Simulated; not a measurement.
The system is TiCo3.

```
Co Ti
1.0
     3.57100    0.00000    0.00000
     0.00000    3.57100    0.00000
     0.00000    0.00000    3.57100
Co Ti
3 1
Cartesian
  1.7855 1.7855 0.0000
  1.7855 0.0000 1.7855
  0.0000 1.7855 1.7855
  0.0000 0.0000 0.0000
```

Base run:

| Quantity | Value |
| --- | --- |
| Program | unnamed code |
| Functional | PBE |
| Potentials or basis | built-in PAW |
| Cutoff | 420 eV (not typed: the program's choice for these potentials) |
| k mesh | 6 × 6 × 6 |
| Occupations | fermi-dirac, width 0.05 eV |
| Spin | collinear spin, ferromagnetic start |
| Starting moments | [1.4857142857, 1.4857142857, 1.4857142857, 0.7428571429] μB |
| Fixed moment | 5.2 μB |

Its results: pressure 18.7 GPa; site moments Co +1.65; Ti +0.11 μB.

Task: The run is repeated on the same cell with these changes: fixed moment from 5.2 μB to 10.5 μB; moments at the start from [1.49, 1.49, 1.49, 0.74] to [3.0, 3.0, 3.0, 1.5]. What comes out?

Result: Pressure 50.8 GPa; site moments Co +2.62; Ti +1.56 μB.

Caveats: the total moment is fixed, so each spin has its own Fermi level; the thresholds are loose for stress; the pressure on the cell as given is tens of GPa (some runs).

Cost: of two timed runs behind this (PBE single point; inputs of 4 atoms), the shorter needed 3 s of wall time and the longer 3.4 s, on 2 threads of Arm Neoverse V2. Launch command: `dft run input.yaml --threads 2 --pin off --max-ram 5632MiB --backend cpu --events-out ev --progress --plain --runs-dir out`. The hosts were shared with other jobs. The program was a development build.
